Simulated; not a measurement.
# Ag2S (Fm-3m): band structure with r2SCAN

Aim: the band structure of Ag2S with r2SCAN.

All numbers are computed with an electronic-structure code; they aren't measurements. Logs are shortened: lines on timing, memory, paths and dates and some standing lists are left out, and cuts for length are marked.

### 1 The structure

The structure is cubic, space group Fm-3m (No. 225). The conventional cell has a = 6.248 Å, b = 6.248 Å, c = 6.248 Å, α = 90.00°, β = 90.00°, γ = 90.00°. Ag (site symmetry -43m) has 4 S at 2.71 Å as nearest neighbours. S (site symmetry m-3m) has 8 Ag at 2.71 Å as nearest neighbours.

The cell is a database's computed one.

### 2 Band structure, r2SCAN, spin-orbit coupling, no magnetisation

Input file input.yaml:

```yaml
crystal:
  lattice:
    - [0.0, 3.123988, 3.123988]
    - [3.123988, 0.0, 3.123988]
    - [3.123988, 3.123988, 0.0]
  atoms:
    - { symbol: Ag, position: [0.25, 0.25, 0.25] }
    - { symbol: Ag, position: [0.75, 0.75, 0.75] }
    - { symbol: S, position: [0.0, 0.0, 0.0] }
hamiltonian:
  xc: r2scan
  pseudopotentials: { kind: paw_fr }
magnetization:
  noncollinear: true
  spin_orbit: true
kpoints:
  mp_grid: { grid: [5, 5, 5] }
  band_path:
    path:
      - [[0.0, 0.0, 0.0], [0.5, 0.0, 0.5], [0.5, 0.25, 0.75], [0.375, 0.375, 0.75], [0.0, 0.0, 0.0], [0.5, 0.5, 0.5], [0.625, 0.25, 0.625], [0.5, 0.25, 0.75], [0.5, 0.5, 0.5], [0.375, 0.375, 0.75]]
      - [[0.625, 0.25, 0.625], [0.5, 0.0, 0.5]]
    npoints: 14
scf:
  occupations: { method: fermi_dirac, width: 0.05 }
  n_extra_bands: 7
output:
  forces: true
  stress: true
  eigenvalues: true
  fatbands: true
```

Potentials or basis: built-in PAW.

Run with:

```sh
$ dft run input.yaml --threads 2 --pin off --max-ram 5632MiB --backend cpu --events-out ev --progress --plain --runs-dir out
```

What it wrote:

```text
Warning: RAYON_NUM_THREADS=2 ignored (pool sized by the plan → 2); use --threads N
scf.n_extra_bands = 7 over 44 filled bands (N_el = 44.0): the run solves 51 bands
Engine: dft, x86_64-unknown-linux-gnu
Pseudopotentials: kind: paw_fr
Pseudopotential: Ag, paw_fr, valence charge 19, recommended cutoff 500 eV (meta_gga), Ag.paw#standard-fr
Pseudopotential: S, paw_fr, valence charge 6, recommended cutoff 500 eV (meta_gga), S.paw#standard-fr
Functional definition: r2SCAN
  parameter k0 = 0.174
  parameter k1 = 0.065
  parameter a1 = 4.9479
  exchange = r2scan_x(k0 = k0, k1 = k1, a1 = a1)
  correlation = r2scan_c
non-collinear run that drives no moment, with spin-orbit: no starting moment large enough to seed its density (crystal.atoms[].spin), no starting occupations that ask for one, no magnetisation constraint and no magnetic field, so the semilocal B_xc is pinned to zero
Crystal: 3 atoms, lattice volume = 60.976 Å³
Basis set: ecut = 500 eV, 1471 PW (Γ), exchange–correlation on 144×144×144 points (64 copies of the dense FFT grid, shifted against one another)
Bands: 51, of which v1, the nominal top of the filled ones, is band 44 counted from 1 (43 counted from 0)
Symmetry: 48 space group operations + 48 with time reversal
Magnetic group: BNS 225.117 (UNI 1619), of the structure as read, at distance tolerance 3.9e-5 Å
k-points: 10 of 125
Projection manifold: j_resolved (fully-relativistic pseudo-atomic orbitals)
Non-local potential: Ag, projectors of the file, l = 0: 3, l = 1: 4, l = 2: 4, l = 3: 2
Non-local potential: S, projectors of the file, l = 0: 2, l = 1: 4, l = 2: 4
PAW form: soft (Blöchl's): semilocal exchange-correlation on the pseudo side does not see the compensation charge
PAW frozen core: Ag, regenerated for the run's functional (the file was generated under x = pbe(κ = 0.804, μ = 0.2195149727645171), c = pbe(β = 0.06672455060314922))
PAW frozen core: S, regenerated for the run's functional (the file was generated under x = pbe(κ = 0.804, μ = 0.2195149727645171), c = pbe(β = 0.06672455060314922))
PAW one-centre angular grid: Ag, 590 points (default); XC on 224 Gauss nodes
PAW one-centre angular grid: S, 302 points (default); XC on 160 Gauss nodes
Initial density: superposition of atomic densities (chi_scale 0.1, normalization cell, long waves kept (reshape's long-wave potential 0.00 eV rms))
Initial wavefunctions: pseudopotential atomic-orbital guess
Functional: x = r2scan, c = r2scan; τ floored in thin density (d = 2e-4 eV/Å³)
iter 1 solved again at ethr=3.73e-4 eV; its pass at ethr=3.10e-3 eV (dr2=1.64e-1 eV) is discarded
SCF iter   1: F=—  HF=-16098.192495 eV  |F-HF|=—  |Δ(HF+E_count)|=         —  Δρ=1.69e-2  dr2=1.61e-1  dr2_τ=3.23e-3  dr2_m=0.00e0 (ungated)  ethr=3.73e-4  |M|=0.00e0 ∫|m|=0.00e0 μB  |m|>n=0.0e0 m-floor=0.0e0 τ_xc=0.0e0  β_m=0.30  ⟨swp⟩=1.6  Hψ=3013  notcnv=0
preconditioner: auto → none  [insulator: Δε(μ)=0.634 eV  Ē_g=8.676 eV  σ=0.050 eV  W_gap=0.54  n_scr=14 (ndim 8)  ℏωp=25.2 eV  f_vac=0.056  D(μ)=0.23/eV (n_scr^D=0)  ε∞_Penn≈9.4]
SCF iter   2: F=—  HF=-16098.202477 eV  |F-HF|=—  |Δ(HF+E_count)|=   9.98e-3  Δρ=1.20e-2  dr2=5.15e-2  dr2_τ=1.03e-3  dr2_m=0.00e0 (ungated)  ethr=3.65e-4  |M|=0.00e0 ∫|m|=0.00e0 μB  |m|>n=0.0e0 m-floor=0.0e0 τ_xc=0.0e0  β_m=0.46  ⟨swp⟩=2.1  Hψ=673  notcnv=0
SCF iter   3: F=—  HF=-16098.214744 eV  |F-HF|=—  |Δ(HF+E_count)|=   1.23e-2  Δρ=4.50e-3  dr2=8.36e-3  dr2_τ=2.82e-4  dr2_m=0.00e0 (ungated)  ethr=1.17e-4  |M|=0.00e0 ∫|m|=0.00e0 μB  |m|>n=0.0e0 m-floor=0.0e0 τ_xc=0.0e0  β_m=0.49  ⟨swp⟩=2.9  Hψ=838  notcnv=0
SCF iter   4: F=—  HF=-16098.216052 eV  |F-HF|=—  |Δ(HF+E_count)|=   1.31e-3  Δρ=6.36e-4  dr2=1.18e-4  dr2_τ=5.51e-6  dr2_m=0.00e0 (ungated)  ethr=1.90e-5  |M|=0.00e0 ∫|m|=0.00e0 μB  |m|>n=0.0e0 m-floor=0.0e0 τ_xc=0.0e0  β_m=0.48  ⟨swp⟩=2.0  Hψ=718  notcnv=0
SCF iter   5: F=—  HF=-16098.216098 eV  |F-HF|=—  |Δ(HF+E_count)|=   4.55e-5  Δρ=2.49e-4  dr2=1.13e-5  dr2_τ=6.97e-7  dr2_m=0.00e0 (ungated)  ethr=2.68e-7  |M|=0.00e0 ∫|m|=0.00e0 μB  |m|>n=0.0e0 m-floor=0.0e0 τ_xc=0.0e0  β_m=0.70  ⟨swp⟩=2.0  Hψ=772  notcnv=0
SCF iter   6: F=—  HF=-16098.216158 eV  |F-HF|=—  |Δ(HF+E_count)|=   5.97e-5  Δρ=2.86e-5  dr2=5.23e-7  dr2_τ=8.98e-9  dr2_m=0.00e0 (ungated)  ethr=2.58e-8  |M|=0.00e0 ∫|m|=0.00e0 μB  |m|>n=0.0e0 m-floor=0.0e0 τ_xc=0.0e0  β_m=0.79  ⟨swp⟩=2.0  Hψ=791  notcnv=0
SCF iter   7: F=-16098.216158 eV  HF=-16098.216158 eV  |F-HF|=8.84e-10  |Δ(HF+E_count)|=   3.03e-9  Δρ=3.62e-6  dr2=5.11e-9  dr2_τ=9.30e-11  dr2_m=0.00e0 (ungated)  ethr=2.27e-10  |M|=0.00e0 ∫|m|=0.00e0 μB  |m|>n=0.0e0 m-floor=0.0e0 τ_xc=0.0e0  ⟨swp⟩=5.3  Hψ=2059  notcnv=0
SCF 1 converged in 7 iterations: F = -16098.216158 eV  dr2 = 5.11e-9
NSCF: frozen V_eff on 142 k-points
SCF converged after 7 iterations
Magnetization: |M| = 0.0000 μB,  M = (+0.0000, +0.0000, +0.0000) μB
Absolute magnetization: 0.0000 μB (∫|m|)
  site 0: m = (+0.0000, +0.0000, +0.0000) μB, |m| = 0.0000 μB  (R = 1.12 Å)
  site 1: m = (+0.0000, +0.0000, +0.0000) μB, |m| = 0.0000 μB  (R = 1.12 Å)
  site 2: m = (+0.0000, +0.0000, +0.0000) μB, |m| = 0.0000 μB  (R = 1.12 Å)
Free energy (F): -16098.216158 eV
Harris-Foulkes:  -16098.216158 eV  (|F-HF|=8.84e-10)
Internal energy: -16098.214254 eV  (E = F + TS)
E sigma→0 (E₀):  -16098.215206 eV
Entropy (-TS):   -0.001904 eV (-0.635 meV/atom)
Fermi energy:    10.936427 eV
--- Per-component energies (eV) ---
  E_band       = -692.007327
  E_kinetic    = 1162.477700
  E_local      = -5856.688823  (includes V_loc(G=0)·N_el)
  E_nonlocal   = 192.822369
  E_hartree    = 2624.090859
  E_xc         = -445.814500
  E_vxc        = -616.038577  (∫ρ·V_xc dr)
  E_paw        = -8441.156984  (= ΣΔE_a)
  E_vpaw       = -864.657503  (= ΣTr[D̂ρ^β])
  E_aug_tail   = 0.000130  (compensation charges beyond the density's cutoff)
  E_vtau       = 41.902383  (kinetic-family band-sum trace: ∫τ·v_τ [+ j·A + Jᵃ·Aᵃ] dr)
  E_ewald      = -5332.816025
  E_core_change = -1.128980  (= ΣΔE_core)
  E_smearing   = -0.001904  (= −TS)
  E_closure    = -0.000000  (closes the sum)
  Σ components = -16098.216158   (vs F -16098.216158, Δ=0.00e0)
--- Forces (eV/Å), atoms counted from 1 ---
  atom   1  Ag     0.00000000    -0.00000000    -0.00000000
  atom   2  Ag     0.00000000    -0.00000000     0.00000000
  atom   3  S      0.00000000     0.00000000    -0.00000000
  max |Σ_I F_I| component: 6.94e-18 eV/Å
--- Stress (GPa, compression-positive) ---
       -1.787439      -0.000000       0.000000
        0.000000      -1.787439      -0.000000
        0.000000      -0.000000      -1.787439
  P = ⅓ Tr σ = -1.7874 GPa (-17.874 kbar)
--- Band table (eV; the first three rows and the last of 10) ---
  k-point 0: bands = ["-82.6741", "-82.6741", "-82.6688", "-82.6688", "-48.8179", "-48.8179", "-48.7960", "-48.7960", "-43.8241", "-43.8241", "-43.8241", "-43.8241", "-43.7923", "-43.7923", "-43.7923", "-43.7923", "-2.7821", "-2.7821", "5.1175", "5.1175", "5.1175", "5.1175", "5.2876", "5.2876", "6.1123", "6.1123", "6.1123", "6.1123", "7.6313", "7.6313", "7.6313", "7.6313", "7.9429", "7.9429", "8.2325", "8.2325", "8.2325", "8.2325", "10.0404", "10.0404", "10.8726", "10.8726", "10.8726", "10.8726", "10.9269", "10.9269", "15.5479", "15.5479", "16.0037", "16.0037", "16.0037"]
  k-point 1: bands = ["-82.6736", "-82.6736", "-82.6693", "-82.6693", "-48.8159", "-48.8159", "-48.7982", "-48.7982", "-43.8212", "-43.8212", "-43.8211", "-43.8211", "-43.7955", "-43.7955", "-43.7954", "-43.7954", "-2.6628", "-2.6628", "5.1706", "5.1706", "5.2465", "5.2465", "5.3981", "5.3981", "6.2612", "6.2612", "6.2769", "6.2769", "7.4664", "7.4664", "7.5272", "7.5272", "7.7175", "7.7175", "7.9784", "7.9784", "8.0000", "8.0000", "9.2513", "9.2513", "10.6228", "10.6228", "10.7150", "10.7150", "11.5559", "11.5559", "15.0884", "15.0884", "16.3477", "16.3477", "16.6303"]
  k-point 2: bands = ["-82.6723", "-82.6723", "-82.6706", "-82.6706", "-48.8105", "-48.8105", "-48.8037", "-48.8037", "-43.8135", "-43.8135", "-43.8132", "-43.8132", "-43.8037", "-43.8037", "-43.8034", "-43.8034", "-2.4619", "-2.4619", "5.4569", "5.4569", "5.5046", "5.5046", "5.6973", "5.6973", "6.6139", "6.6139", "6.6826", "6.6826", "7.1068", "7.1068", "7.2358", "7.2358", "7.3048", "7.3048", "7.5037", "7.5037", "7.5257", "7.5257", "7.9567", "7.9567", "10.3392", "10.3392", "10.5023", "10.5023", "11.9871", "11.9871", "15.8190", "15.8190", "16.8489", "16.8489", "17.0397"]
  k-point 9: bands = ["-82.6719", "-82.6719", "-82.6710", "-82.6710", "-48.8090", "-48.8090", "-48.8054", "-48.8054", "-43.8221", "-43.8221", "-43.8169", "-43.8169", "-43.8002", "-43.8002", "-43.7949", "-43.7949", "-2.3462", "-2.3462", "5.2875", "5.2875", "5.7503", "5.7503", "6.0036", "6.0036", "6.5388", "6.5388", "6.6884", "6.6884", "6.9364", "6.9364", "7.2523", "7.2523", "7.4056", "7.4056", "7.5528", "7.5528", "7.6863", "7.6863", "8.0900", "8.0900", "8.9320", "8.9320", "9.2558", "9.2558", "14.6282", "14.6282", "15.2915", "15.2915", "15.6944", "15.6944", "17.6368"]
```

It took 32 s on 2 threads of Intel Xeon 6975P-C (Granite Rapids), shared host; peak memory 0.94 GiB.

Results:

```
Free energy            : -16098.2162 eV
Pressure               : -1.8 GPa
Band gap on the k mesh : none (metal or under the smearing width)
```

Levels at the corners of the path, in eV from the Fermi level:
```
point  band 42  band 43  band 44  band 45  band 46  band 47
    Γ    -0.06    -0.06    -0.06    -0.01    -0.01     4.61
    X    -2.25    -2.07    -2.07     2.61     2.61     3.21
    W    -2.17    -2.00    -2.00     4.65     4.65     4.77
    K    -2.09    -1.58    -1.58     2.97     2.97     4.57
    Γ    -0.06    -0.06    -0.06    -0.01    -0.01     4.61
    L    -0.64    -0.46    -0.46     1.07     1.07     5.23
    U    -2.09    -1.58    -1.58     2.97     2.97     4.57
    W    -2.17    -2.00    -2.00     4.65     4.65     4.77
    L    -0.64    -0.46    -0.46     1.07     1.07     5.23
    K    -2.09    -1.58    -1.58     2.97     2.97     4.57
    U    -2.09    -1.58    -1.58     2.97     2.97     4.57
    X    -2.25    -2.07    -2.07     2.61     2.61     3.21
```

Caveat: the PAW data sets come from PBE, with cores solved anew for the run's functional, which leaves a small shift of forces and pressure.
